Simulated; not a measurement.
# BaZrSe3: the band gap up the ladder of functionals

An exercise on one series of results from a longer session: the logs are not shown, and one member is left open.

Code: an electronic-structure code. PAW datasets, plane waves. No spin polarisation and no zero-point or thermal motion.

### The cell

The cell was relaxed beforehand with r2SCAN.

The symmetry is Pnma (No. 62, orthorhombic); conventional cell a = 9.163 Å, b = 4.055 Å, c = 15.029 Å, 27.92 Å³ an atom. Around Ba lie 8 Se at 3.32–3.46 Å; around Zr lie 6 Se at 2.58–2.78 Å; around Se lie 2 Zr at 2.72 Å and 3 Ba at 3.39–3.46 Å; around Se lie 3 Zr at 2.74–2.78 Å and 1 Ba at 3.40 Å; around Se lie 1 Zr at 2.58 Å and 4 Ba at 3.32 Å.

Coordinates:

Space group Pnma (No. 62). a = 9.163 Å, b = 4.055 Å, c = 15.029 Å, α = 90.00°, β = 90.00°, γ = 90.00°
```csv
atom,site,symmetry,x,y,z
Ba,4c,.m.,0.0640,0.7500,0.6748
Zr,4c,.m.,0.1642,0.2500,0.9410
Se,4c,.m.,0.3313,0.7500,0.0061
Se,4c,.m.,0.0228,0.2500,0.1050
Se,4c,.m.,0.2847,0.2500,0.7862
```

The first run:

The input, input.yaml:

```yaml
crystal:
  lattice:
    - [9.1632868086, 0.0, 0.0]
    - [0.0, 4.0549629135, 0.0]
    - [0.0, 0.0, 15.0285749092]
  atoms:
    - { symbol: Ba, position: [0.0639664035, 0.75, 0.6747883131] }
    - { symbol: Ba, position: [0.9360335965, 0.25, 0.3252116869] }
    - { symbol: Ba, position: [0.5639664035, 0.75, 0.8252116869] }
    - { symbol: Ba, position: [0.4360335965, 0.25, 0.1747883131] }
    - { symbol: Zr, position: [0.1641515756, 0.25, 0.9410253093] }
    - { symbol: Zr, position: [0.8358484244, 0.75, 0.0589746907] }
    - { symbol: Zr, position: [0.6641515756, 0.25, 0.5589746907] }
    - { symbol: Zr, position: [0.3358484244, 0.75, 0.4410253093] }
    - { symbol: Se, position: [0.3312583256, 0.75, 0.0061023448] }
    - { symbol: Se, position: [0.6687416744, 0.25, 0.9938976552] }
    - { symbol: Se, position: [0.8312583256, 0.75, 0.4938976552] }
    - { symbol: Se, position: [0.1687416744, 0.25, 0.5061023448] }
    - { symbol: Se, position: [0.0227996098, 0.25, 0.1049572376] }
    - { symbol: Se, position: [0.9772003902, 0.75, 0.8950427624] }
    - { symbol: Se, position: [0.5227996098, 0.25, 0.3950427624] }
    - { symbol: Se, position: [0.4772003902, 0.75, 0.6049572376] }
    - { symbol: Se, position: [0.2847375255, 0.25, 0.7862260127] }
    - { symbol: Se, position: [0.7152624745, 0.75, 0.2137739873] }
    - { symbol: Se, position: [0.7847375255, 0.25, 0.7137739873] }
    - { symbol: Se, position: [0.2152624745, 0.75, 0.2862260127] }
kpoints:
  mp_grid: { grid: [4, 6, 2] }
  band_path:
    path:
      - [[0.0, 0.0, 0.0], [0.5, 4.849840149066e-36, 9.591936989414e-36], [0.5, 0.5, 1.071147302467e-34], [-3.565205532922e-51, 0.5, 9.752279325732e-35], [0.0, 0.0, 0.0], [-4.348176572867e-52, -3.199888691248e-52, 0.5], [0.5, 4.849840149066e-36, 0.5], [0.5, 0.5, 0.5], [-4.901346668281e-51, 0.5, 0.5], [-4.348176572867e-52, -3.199888691248e-52, 0.5]]
      - [[0.5, 4.849840149066e-36, 9.591936989414e-36], [0.5, 4.849840149066e-36, 0.5]]
      - [[-3.565205532922e-51, 0.5, 9.752279325732e-35], [-4.901346668281e-51, 0.5, 0.5]]
      - [[0.5, 0.5, 1.071147302467e-34], [0.5, 0.5, 0.5]]
    npoints: 10
hamiltonian:
  xc: pbe
scf:
  occupations: { method: fermi_dirac, width: 0.02 }
  n_extra_bands: 9
output:
  forces: true
  stress: true
  eigenvalues: true
  write_density: true
  write_potential: true
  elf: true
  volumetric_format: npy
```

Steps of the session up to this table: PBE bands along the symmetry lines; r2SCAN; HSE06; PBE+SOC at the same geometry; PBE0.

One of the session's tables, all rows but one given; the rest of the session is left out.

| level | gap (eV) |
| --- | --- |
| PBE | 0.37 |
| r2SCAN | 0.65 |
| HSE06 | ? |
| PBE+SOC | 0.31 |
| PBE0 | 1.66 |

**Question.** Estimate the row for HSE06.

The run gave: gap (eV): 1.01. In the column «gap (eV)» it lies between r2SCAN (0.65) and PBE0 (1.66).

Meshes: PBE 4×6×2, r2SCAN 4×6×2, HSE06 2×4×2, PBE+SOC 4×6×2, PBE0 2×4×2

The gap runs from 0.31 eV (PBE+SOC) to 1.66 eV (PBE0). Against HSE06, PBE is short by 0.64 eV, at 36 % of it, and r2SCAN 65 %. PBE0 lies 0.66 eV above HSE06, which differs from it by screening the long-range exchange.

Caveats from the session: Warnings in the runs' records: stress scf threshold loose, stress exchange threshold loose.

Time and hardware: 5 timed runs behind this (inputs of 20 atoms) needed 15 s to 4.9 min of wall time each (median 24 s), on one NVIDIA H100 GPU, with 2 threads of AMD EPYC 7R13 (Zen 3). Among them: PBE band structure, 15 s; r2SCAN single point, 16 s; PBE0 single point, 4.8 min; HSE06 single point, 4.9 min. The times give a sense of scale, and aren't a controlled comparison. The hosts were shared, so the times are rough. The program was a development build.
